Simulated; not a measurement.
InCo3SnS2 (R-3m) from a database structure at its r2SCAN geometry, run in a plane-wave code at 2 levels of theory. Calculated for a static, non-magnetic cell.

The HSE06 input:
```yaml
crystal:
  lattice:
    - [2.6260485597, 1.5161498428, 4.50885715]
    - [-2.6260485597, 1.5161498428, 4.50885715]
    - [0.0, -3.0322996857, 4.50885715]
  atoms:
    - { symbol: In, position: [0.5, 0.5, 0.5] }
    - { symbol: Co, position: [0.0, 0.5, 0.5] }
    - { symbol: Co, position: [0.5, 0.5, 0.0] }
    - { symbol: Co, position: [0.5, 0.0, 0.5] }
    - { symbol: Sn, position: [0.0, 0.0, 0.0] }
    - { symbol: S, position: [0.2210054242, 0.2210054242, 0.2210054242] }
    - { symbol: S, position: [0.7789945758, 0.7789945758, 0.7789945758] }
kpoints:
  mp_grid: { grid: [4, 4, 4] }
  band_path:
    path:
      - [0.0, 0.0, 0.0]
      - [0.5, 0.5, 0.5]
      - [0.7579526554, 0.2420473446, 0.5]
      - [0.5, -0.2420473446, 0.2420473446]
      - [0.5, 0.0, 0.0]
      - [0.3710236723, -0.3710236723, 0.0]
      - [0.6289763277, 0.0, 0.3710236723]
      - [0.5, 0.0, 0.5]
      - [0.0, 0.0, 0.5]
      - [0.0, 0.5, 0.5]
    npoints: 1
hamiltonian:
  xc: hse06
scf:
  occupations: { method: fixed }
  n_extra_bands: 5
output:
  forces: true
  stress: true
  eigenvalues: true
```

Main results, then, where recorded, the levels near the gap in eV from the Fermi energy (columns number the bands from 0), one row a point of the path (Γ, T, H₂, H₀, L, S₀, S₂, F, L, F):
```
Crystal: 7 atoms, lattice volume = 107.712 Å³
Symmetry: 12 space group operations
Space group: R-3m (ITA 166)
```
```
Basis set: ecut = 420 eV, 2115 PW (Γ)
k-points: 13 of 64
Exchange kernel: α = 0.2500, screened, ω = 0.2079 Å⁻¹, Wigner–Seitz truncation, v(0) = 1045.5251 eV·Å³, q-mesh 4×4×4
hybrid outer 1: dexx = +5.305e-1 eV, tail = 1.12e-3 eV
hybrid outer 2: dexx = +4.710e-5 eV, tail = 1.10e-6 eV, Δε = 8.12e-3 eV, ΔF = 9.38e-3 eV/Å
hybrid outer 3: dexx = +4.185e-7 eV, tail = 6.75e-9 eV, Δε = 4.82e-4 eV, ΔF = 8.92e-4 eV/Å
hybrid SCF converged: 3 outer / 24 inner (+7 warm-up)
Free energy (F): -28809.266622 eV
Fermi energy:    13.294618 eV
--- Forces (eV/Å), atoms counted from 1 ---
  atom   1  In      0.00000      0.00000      0.00000
  atom   2  Co      0.00000      0.00000      0.00000
  atom   3  Co      0.00000      0.00000      0.00000
  atom   4  Co      0.00000      0.00000      0.00000
  atom   5  Sn      0.00000      0.00000      0.00000
  atom   6  S       0.00000      0.00000    -0.19966
  atom   7  S       0.00000      0.00000      0.19966
--- Stress (GPa, compression-positive) ---
       -1.784637       0.000000       0.000000
        0.000000      -1.784637       0.000000
        0.000000       0.000000       0.357102
  P = ⅓ Tr σ = -1.0707 GPa (-10.707 kbar)
```
```tsv
band_42	band_43	band_44	band_45	band_46	band_47
-1.904	-1.511	-1.511	0.813	1.032	1.164
-1.591	-0.032	-0.032	0.798	1.596	1.596
-1.243	-0.920	-0.902	1.232	1.300	2.888
-1.243	-0.920	-0.902	1.232	1.300	2.888
-1.473	-1.312	0.000	1.274	1.953	2.166
-1.244	-1.099	-0.724	0.882	1.777	3.046
-1.244	-1.099	-0.724	0.882	1.777	3.046
-1.144	-1.067	-0.899	0.721	2.326	2.357
-1.473	-1.312	0.000	1.274	1.953	2.166
-1.144	-1.067	-0.899	0.721	2.326	2.357
```

The HSE06 gap is indirect, 0.72 eV (L to F), below the direct gap of 0.83 eV at T.

**Question.** In the first input these blocks are replaced (the band path and keys that only write files left aside):
```yaml
crystal:
  # lattice and atoms as above
  host: atoms
hamiltonian:
  xc:
    exchange: pbe
    correlation: pbe
    exx: { coeff: inverse_dielectric }
```
What comes out?

**Answer.**
```
ε∞ on k-mesh 4×4×4 of a primitive cell: xx 47.8028, yy 47.8028, zz 21.6994; 3/Tr ε∞, of that cell with its empty space = 0.025574336990178574
Basis set: ecut = 420 eV, 2115 PW (Γ)
k-points: 13 of 64
hybrid outer 1: dexx = +7.499e-4 eV, tail = 5.40e-7 eV
hybrid outer 2: dexx = +2.873e-9 eV, tail = 2.59e-9 eV, Δε = 2.67e-4 eV, ΔF = 8.08e-6 eV/Å
hybrid SCF converged: 2 outer / 8 inner (+7 warm-up)
Free energy (F): -28807.224087 eV
Fermi energy:    13.665837 eV
--- Forces (eV/Å), atoms counted from 1 ---
  atom   1  In      0.00000      0.00000      0.00000
  atom   2  Co      0.00000      0.00000      0.00000
  atom   3  Co      0.00000      0.00000      0.00000
  atom   4  Co      0.00000      0.00000      0.00000
  atom   5  Sn      0.00000      0.00000      0.00000
  atom   6  S       0.00000      0.00000    -0.17032
  atom   7  S       0.00000      0.00000      0.17032
--- Stress (GPa, compression-positive) ---
        2.772795       0.000000       0.000000
        0.000000       2.772795       0.000000
        0.000000       0.000000       2.761454
  P = ⅓ Tr σ = 2.7690 GPa (27.690 kbar)
```
```tsv
band_42	band_43	band_44	band_45	band_46	band_47
-0.805	-0.634	-0.634	0.329	0.570	0.570
-0.686	-0.157	-0.157	0.319	0.922	0.922
-0.609	-0.578	-0.457	0.645	0.810	2.182
-0.609	-0.578	-0.457	0.645	0.810	2.182
-0.666	-0.642	0.000	0.782	1.292	1.665
-0.592	-0.475	-0.431	0.343	1.138	2.270
-0.592	-0.475	-0.431	0.343	1.138	2.270
-0.775	-0.592	-0.510	0.281	1.478	1.702
-0.666	-0.642	0.000	0.782	1.292	1.665
-0.775	-0.592	-0.510	0.281	1.478	1.702
```
The DDH-PBE0 gap is indirect, 0.28 eV (L to F), below the direct gap of 0.48 eV at T. The lowest empty level at T lies only 38 meV higher, so the place of the conduction bottom isn't settled. The mean pressure at these positions is +2.8 GPa, compression counted positive. The stress of a hybrid is loosely converged here.

Totals of different functionals can't be compared.

The runs are scalar-relativistic, without spin-orbit coupling.

The meshes of the hybrids are coarse, so their gaps aren't converged to the digits shown.

Cost: 6 timed runs behind this (inputs of 7 atoms) needed 2.5 to 95 s of wall time each (median 33 s), on 4 threads of AMD EPYC 9R45 (Zen 5). Of these: PBE band structure, 2.5 s; PBE relaxation, 6.4 s; r2SCAN relaxation, 16 s; HSE06 single point, 81 s. Launch command: `dft run input.yaml --threads 4 --pin off --max-ram 7372MiB --backend cpu --events-out ev --progress --plain --runs-dir out`. This isn't a like-for-like benchmark. The machines were shared, so the times are rough. The program was a development build.
